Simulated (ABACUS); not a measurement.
# CdTe (F-43m) in ABACUS: notebook

Runs on CdTe. Level: PBE. Tasks: band structure, equation of state.

Everything below comes from runs of ABACUS 3.10.1. Logs are shortened: lines on timing, memory, paths and dates and some standing lists are left out, and cuts for length are marked.

**The experiment to reproduce.**

A printed reference work, data compilation reports, for a bulk crystal of CdTe at 0 K: band gap 1.607 eV.

How close the calculation comes is told below.

## (1) The structure

Symmetry: F-43m, No. 216, cubic system. Conventional cell: a = 6.410 Å, b = 6.410 Å, c = 6.410 Å, α = 90.00°, β = 90.00°, γ = 90.00°. Te (site symmetry -43m) has 4 Cd at 2.78 Å as nearest neighbours. Cd (site symmetry -43m) is surrounded by 4 Te at 2.78 Å.

## (2) Band structure, PBE

Contents of INPUT:

```
INPUT_PARAMETERS
suffix              CdTe
calculation         nscf
basis_type          pw
pseudo_dir          ./
symmetry            -1
dft_functional      pbe
ecutwfc             83.0
pseudo_rcut         10
nspin               1
nbands              28
ks_solver           dav
smearing_method     fd
smearing_sigma      0.00367493
scf_thr             1e-08
scf_nmax            100
mixing_type         broyden
mixing_beta         0.7
init_chg            file
pw_diag_thr         1e-07
out_band            1
kpar                4
```

Contents of STRU:

```
ATOMIC_SPECIES
Te 127.6000 Te.upf
Cd 112.4140 Cd.upf

LATTICE_CONSTANT
1.8897261246

LATTICE_VECTORS
-3.2050000000 0.0000000000 3.2050000000
0.0000000000 3.2050000000 3.2050000000
-3.2050000000 3.2050000000 0.0000000000

ATOMIC_POSITIONS
Direct

Te
0.0
1
0.2500000000 0.2500000000 0.2500000000 1 1 1

Cd
0.0
1
0.0000000000 0.0000000000 0.0000000000 1 1 1
```

Contents of KPT:

```
K_POINTS
12
Line
0.00000000 0.00000000 0.00000000 10 // G
0.50000000 0.00000000 0.50000000 10 // X
0.50000000 0.25000000 0.75000000 10 // W
0.37500000 0.37500000 0.75000000 10 // K
0.00000000 0.00000000 0.00000000 10 // G
0.50000000 0.50000000 0.50000000 10 // L
0.62500000 0.25000000 0.62500000 10 // U
0.50000000 0.25000000 0.75000000 10 // W
0.50000000 0.50000000 0.50000000 10 // L
0.37500000 0.37500000 0.75000000 1 // K
0.62500000 0.25000000 0.62500000 10 // U
0.50000000 0.00000000 0.50000000 1 // X
```

Potentials or basis: unnamed-code NC PBE, plane waves.

Started as:

```console
OMP_NUM_THREADS=1 mpirun -np 4 abacus > log
```

running log:

```text
[... set-up lines left out ...]
 PW ALGORITHM --------------- ION=   1  ELEC=   1--------------------------------

 k(1/102) Iter steps (avg)=14 threshold=1e-07
 k(2/102) Iter steps (avg)=13 threshold=1e-07
 k(3/102) Iter steps (avg)=13 threshold=1e-07
 k(4/102) Iter steps (avg)=13 threshold=1e-07
 k(5/102) Iter steps (avg)=14 threshold=1e-07
 k(6/102) Iter steps (avg)=15 threshold=1e-07
 k(7/102) Iter steps (avg)=18 threshold=1e-07
 k(8/102) Iter steps (avg)=22 threshold=1e-07
 k(9/102) Iter steps (avg)=28 threshold=1e-07
 k(10/102) Iter steps (avg)=20 threshold=1e-07
 k(11/102) Iter steps (avg)=18 threshold=1e-07
 k(12/102) Iter steps (avg)=20 threshold=1e-07
 k(13/102) Iter steps (avg)=16 threshold=1e-07
 k(14/102) Iter steps (avg)=20 threshold=1e-07
 k(15/102) Iter steps (avg)=24 threshold=1e-07
 k(16/102) Iter steps (avg)=24 threshold=1e-07
 k(17/102) Iter steps (avg)=23 threshold=1e-07
 k(18/102) Iter steps (avg)=27 threshold=1e-07
 k(19/102) Iter steps (avg)=25 threshold=1e-07
 k(20/102) Iter steps (avg)=26 threshold=1e-07
 k(21/102) Iter steps (avg)=25 threshold=1e-07
 k(22/102) Iter steps (avg)=22 threshold=1e-07
 k(23/102) Iter steps (avg)=20 threshold=1e-07
 k(24/102) Iter steps (avg)=20 threshold=1e-07
 k(25/102) Iter steps (avg)=18 threshold=1e-07
 k(26/102) Iter steps (avg)=18 threshold=1e-07
[... levels at 26 k points of this process ...]

 Density error is 0.00000000000
                          Error Threshold = 1.00000000000e-07
----------------------------------------------------------
     Energy           Rydberg                 eV
----------------------------------------------------------
 E_KohnSham     -568.2737173562      -7731.7605796851
 E_KS(sigma->0) -568.2737168458      -7731.7605727417
 E_Harris       -568.2737173562      -7731.7605796851
 E_band         -56.8002290610       -772.8067629342
 E_one_elec     -365.3725942879      -4971.1491753582
 E_Hartree      191.1835907359       2601.1861981085
 E_xc           -103.4162944015      -1407.0508699061
 E_Ewald        -290.6684183819      -3954.7467186424
 E_entropy(-TS) -0.0000010207        -0.0000138869
 E_descf        0.0000000000         0.0000000000
 E_exx          0.0000000000         0.0000000000
 E_Fermi        0.6253822982         8.5087626840
----------------------------------------------------------

 charge density convergence is achieved
 final etot is -7731.7605797 eV
 EFERMI = 8.5087626840 eV

 STATE ENERGY(eV) AND OCCUPATIONS    NSPIN == 1
 1/26 kpoint (Cartesian) = 0.0000 0.0000 0.0000 (5769 pws)
       1       -94.1753      0.0196078
       2       -55.2280      0.0196078
       3       -55.2280      0.0196078
       4       -55.2280      0.0196078
       5       -28.0552      0.0196078
       6       -28.0552      0.0196078
       7       -28.0552      0.0196078
       8       -28.0464      0.0196078
       9       -28.0464      0.0196078
      10       -3.33342      0.0196078
      11      -0.367905      0.0196078
      12      -0.367905      0.0196078
      13      -0.367905      0.0196078
      14     -0.0825720      0.0196078
      15     -0.0825720      0.0196078
      16        8.03575      0.0196063
      17        8.03575      0.0196063
      18        8.03575      0.0196063
      19        8.90553    7.01440e-06
      20        12.6297    3.15371e-38
      21        12.6297    3.15371e-38
      22        12.6297    3.15371e-38
      23        15.5333    1.89592e-63
      24        17.5682    4.01071e-81
      25        17.5682    4.01070e-81
      26        18.1049    8.74008e-86
      27        18.1049    8.74005e-86
      28        18.1049    8.74003e-86

 2/26 kpoint (Cartesian) = -0.015601 0.0000 0.0000 (5701 pws)
       1       -94.1753      0.0196078
       2       -55.2280      0.0196078
       3       -55.2280      0.0196078
       4       -55.2280      0.0196078
       5       -28.0552      0.0196078
       6       -28.0552      0.0196078
       7       -28.0552      0.0196078
       8       -28.0464      0.0196078
       9       -28.0464      0.0196078
      10       -3.31943      0.0196078
      11      -0.363946      0.0196078
      12      -0.363946      0.0196078
      13      -0.360631      0.0196078
      14     -0.0839478      0.0196078
      15     -0.0817613      0.0196078
      16        7.67348      0.0196078
      17        7.96288      0.0196075
      18        7.96288      0.0196075
      19        9.27578    4.26817e-09
      20        12.4970    4.48044e-37
      21        12.7338    3.93038e-39
      22        12.7338    3.93038e-39
      23        15.7344    3.39730e-65
      24        16.9402    1.14362e-75
      25        17.5894    2.62598e-81
      26        18.1748    2.15704e-86
      27        18.1748    2.15703e-86
      28        18.6207        0.00000

 3/26 kpoint (Cartesian) = -0.031201 0.0000 0.0000 (5717 pws)
       1       -94.1753      0.0196078
       2       -55.2280      0.0196078
       3       -55.2280      0.0196078
       4       -55.2280      0.0196078
       5       -28.0553      0.0196078
       6       -28.0551      0.0196078
       7       -28.0551      0.0196078
       8       -28.0464      0.0196078
       9       -28.0463      0.0196078
      10       -3.27878      0.0196078
      11      -0.352359      0.0196078
      12      -0.352359      0.0196078
      13      -0.338293      0.0196078
      14     -0.0875641      0.0196078
      15     -0.0794235      0.0196078
      16        7.08100      0.0196078
      17        7.76546      0.0196078
      18        7.76546      0.0196078
      19        9.88126    2.35015e-14
      20        12.1856    2.27062e-34
      21        13.0251    1.15775e-41
      22        13.0251    1.15774e-41
      23        16.0078    1.43324e-67
      24        16.3992    5.71618e-71
      25        17.6527    7.39999e-82
      26        18.3841    3.28181e-88
      27        18.3841    3.28181e-88
      28        19.1170        0.00000

 4/26 kpoint (Cartesian) = -0.046802 0.0000 0.0000 (5709 pws)
       1       -94.1753      0.0196078
       2       -55.2280      0.0196078
       3       -55.2280      0.0196078
       4       -55.2280      0.0196078
       5       -28.0553      0.0196078
       6       -28.0551      0.0196078
       7       -28.0551      0.0196078
       8       -28.0464      0.0196078
       9       -28.0463      0.0196078
      10       -3.21540      0.0196078
      11      -0.333939      0.0196078
      12      -0.333939      0.0196078
      13      -0.300040      0.0196078
      14     -0.0912443      0.0196078
      15     -0.0757764      0.0196078
      16        6.47283      0.0196078
      17        7.49029      0.0196078
      18        7.49029      0.0196078
      19        10.4685    1.86481e-19
      20        11.8266    2.97838e-31
      21        13.4578    2.02126e-45
      22        13.4578    2.02125e-45
      23        15.4070    2.37420e-62
      24        17.0587    1.06741e-76
      25        17.7575    9.09864e-83
      26        18.7307        0.00000
      27        18.7307        0.00000
      28        19.5015        0.00000

 5/26 kpoint (Cartesian) = -0.062402 0.0000 0.0000 (5697 pws)
       1       -94.1753      0.0196078
       2       -55.2280      0.0196078
       3       -55.2280      0.0196078
       4       -55.2280      0.0196078
       5       -28.0554      0.0196078
       6       -28.0550      0.0196078
       7       -28.0550      0.0196078
       8       -28.0464      0.0196078
       9       -28.0462      0.0196078
      10       -3.13563      0.0196078
      11      -0.310053      0.0196078
      12      -0.310053      0.0196078
      13      -0.248573      0.0196078
      14     -0.0880099      0.0196078
      15     -0.0711814      0.0196078
      16        5.87924      0.0196078
      17        7.18358      0.0196078
      18        7.18358      0.0196078
      19        10.9153    2.45331e-23
      20        11.5108    1.64937e-28
      21        13.9873    5.08827e-50
      22        13.9873    5.08827e-50
      23        14.9731    1.39276e-58
      24        17.9022    5.03392e-84
      25        17.9053    4.73376e-84
      26        19.2102        0.00000
      27        19.2102        0.00000
      28        19.8937        0.00000

 6/26 kpoint (Cartesian) = -0.078003 0.0000 0.0000 (5694 pws)
       1       -94.1753      0.0196078
       2       -55.2280      0.0196078
       3       -55.2280      0.0196078
       4       -55.2280      0.0196078
       5       -28.0555      0.0196078
       6       -28.0549      0.0196078
       7       -28.0549      0.0196078
       8       -28.0465      0.0196078
       9       -28.0461      0.0196078
      10       -3.04775      0.0196078
      11      -0.282648      0.0196078
      12      -0.282648      0.0196078
      13      -0.202711      0.0196078
      14     -0.0660796      0.0196078
      15     -0.0548998      0.0196078
      16        5.31201      0.0196078
      17        6.88037      0.0196078
      18        6.88037      0.0196078
      19        11.0114    3.58970e-24
      20        11.3719    2.65409e-27
      21        14.5813    3.52701e-55
      22        14.5813    3.52700e-55
      23        14.8832    8.40626e-58
      24        18.0837    1.33463e-85
      25        18.8108        0.00000
      26        19.8145        0.00000
      27        19.8145        0.00000
      28        20.3617        0.00000

[... levels at 20 further k points ...]

 --------------------------------------------
 !FINAL_ETOT_IS -7731.760579685139 eV
 --------------------------------------------

 Output bands in file: OUT.CdTe/BANDS_1.dat
```

Wall time 28 s (4 MPI ranks of AMD EPYC 7R43 (Zen 3), shared host); peak memory 0.8 GiB.

What came out:

```
Band gap along the path : 0.87 eV, direct
```

Levels at the corners of the path, in eV from the Fermi level:
```tsv
point	band 16	band 17	band 18	band 19	band 20	band 21
Γ	-0.46	-0.46	-0.46	0.41	4.13	4.13
X	-4.93	-2.44	-2.44	2.08	2.21	8.54
W	-4.80	-2.92	-2.80	3.91	4.21	5.14
K	-4.83	-3.17	-2.10	2.42	4.10	6.95
Γ	-0.46	-0.46	-0.46	0.41	4.13	4.13
L	-5.07	-1.29	-1.29	1.39	4.73	4.73
U	-4.83	-3.17	-2.10	2.42	4.10	6.95
W	-4.80	-2.92	-2.80	3.91	4.21	5.14
L	-5.07	-1.29	-1.29	1.39	4.73	4.73
K	-4.83	-3.17	-2.10	2.42	4.10	6.95
U	-4.83	-3.17	-2.10	2.42	4.10	6.95
X	-4.93	-2.44	-2.44	2.08	2.21	8.54
```

Caveat: the density is read from an earlier self-consistent run, whose mesh may be coarse; spin-orbit coupling is left out, which moves the levels of the heavy elements.

## (3) Equation of state, PBE, 30.95 Å³/atom (volume scaled by 0.94)

Contents of INPUT:

```
INPUT_PARAMETERS
suffix              CdTe
calculation         scf
basis_type          pw
pseudo_dir          ./
latname             fcc
symmetry            1
dft_functional      pbe
ecutwfc             83
pseudo_rcut         10
nspin               1
nbands              22
ks_solver           dav
smearing_method     fd
smearing_sigma      0.00367493
scf_thr             1e-08
scf_nmax            100
mixing_type         broyden
mixing_beta         0.7
cal_force           1
cal_stress          1
kpar                4
```

Contents of STRU:

```
ATOMIC_SPECIES
Te 127.6000 Te.upf
Cd 112.4140 Cd.upf

LATTICE_CONSTANT
11.8658680446

ATOMIC_POSITIONS
Direct

Te
0.0
1
0.2500000000 0.2500000000 0.2500000000 1 1 1

Cd
0.0
1
0.0000000000 0.0000000000 0.0000000000 1 1 1
```

Contents of KPT:

```
K_POINTS
0
Gamma
6 6 6 0 0 0
```

Potentials or basis: unnamed-code NC PBE, plane waves.

Started as:

```console
OMP_NUM_THREADS=1 mpirun -np 4 abacus > log
```

Run time: 16 s. Hardware: 4 MPI ranks of AMD EPYC 7R43 (Zen 3), shared host; peak memory 0.52 GiB.

It converged, with:

```
Free energy            : -7731.3877 eV
Pressure               : 8.1 GPa
Band gap on the k mesh : 1.06 eV, direct
```

Caveat: spin-orbit coupling is left out, which moves the levels of the heavy elements.

## (4) Equation of state, PBE, 32.26 Å³/atom (volume scaled by 0.98)

INPUT is that of step 3.

STRU, as its differences from that of step 3:

```diff
@@ -5,3 +5,3 @@
 LATTICE_CONSTANT
-11.8658680446
+12.0318457379
```

KPT is that of step 3.

Started as:

```console
OMP_NUM_THREADS=1 mpirun -np 4 abacus > log
```

Wall time 15 s (4 MPI ranks of AMD EPYC 7R43 (Zen 3), shared host); peak memory 0.52 GiB.

The run converged. Its results:

```
Free energy            : -7731.4986 eV
Pressure               : 5.4 GPa
Band gap on the k mesh : 0.93 eV, direct
```

Caveat: spin-orbit coupling is left out, which moves the levels of the heavy elements.

## (5) Equation of state, PBE, 33.58 Å³/atom (volume scaled by 1.02)

INPUT is that of step 4.

STRU, as its differences from that of step 4:

```diff
@@ -5,3 +5,3 @@
 LATTICE_CONSTANT
-12.0318457379
+12.1933662963
```

KPT is that of step 4.

Started as:

```console
OMP_NUM_THREADS=1 mpirun -np 4 abacus > log
```

Wall time 14 s (4 MPI ranks of AMD EPYC 7R43 (Zen 3), shared host); peak memory 0.52 GiB.

It converged, with:

```yaml
Free_energy: -7731.5694 eV
Pressure: 3.2 GPa
Band_gap_on_the_k_mesh: 0.81 eV, direct
```

Caveat: spin-orbit coupling is left out, which moves the levels of the heavy elements.

## (6) Equation of state, PBE, 34.90 Å³/atom (volume scaled by 1.06)

INPUT is that of step 5.

STRU, as its differences from that of step 5:

```diff
@@ -5,3 +5,3 @@
 LATTICE_CONSTANT
-12.1933662963
+12.3507174102
```

KPT is that of step 5.

Potentials or basis: unnamed-code NC PBE, plane waves.

Started as:

```console
OMP_NUM_THREADS=1 mpirun -np 4 abacus > log
```

It took 18 s on 4 MPI ranks of AMD EPYC 7R43 (Zen 3), shared host; peak memory 0.52 GiB.

It converged, with:

```
Free energy            : -7731.6079 eV
Pressure               : 1.5 GPa
Band gap on the k mesh : 0.69 eV, direct
```

Caveat: spin-orbit coupling is left out, which moves the levels of the heavy elements.

## (7) Equation of state, PBE

Potentials or basis: unnamed-code NC PBE, plane waves.

This step only gathers the single runs of the series.

What came out:

```yaml
Equilibrium_volume: "36.27 Å³/atom (rough: see the caveat)"
Bulk_modulus: 35 GPa (rough)
```

Energy against volume, from the lowest point:
```tsv
volume (Å³/atom)	energy (meV/atom)
30.947	110.10
32.263	54.66
33.580	19.24
34.897	0.00
```

Caveat: the minimum lies near or beyond the end of the volumes run. Spin-orbit coupling is left out, which matters for the levels of Te.

## (8) Against experiment

Step 2. A measured gap of CdTe is 1.607 eV (0 K; a printed reference work, data compilation); the calculated 0.87 eV misses it by -0.74 eV. Spin-orbit coupling on Cd, Te is left out. The value is that of PBE, without temperature or zero-point motion. Semilocal functionals fall short of measured gaps as a rule.
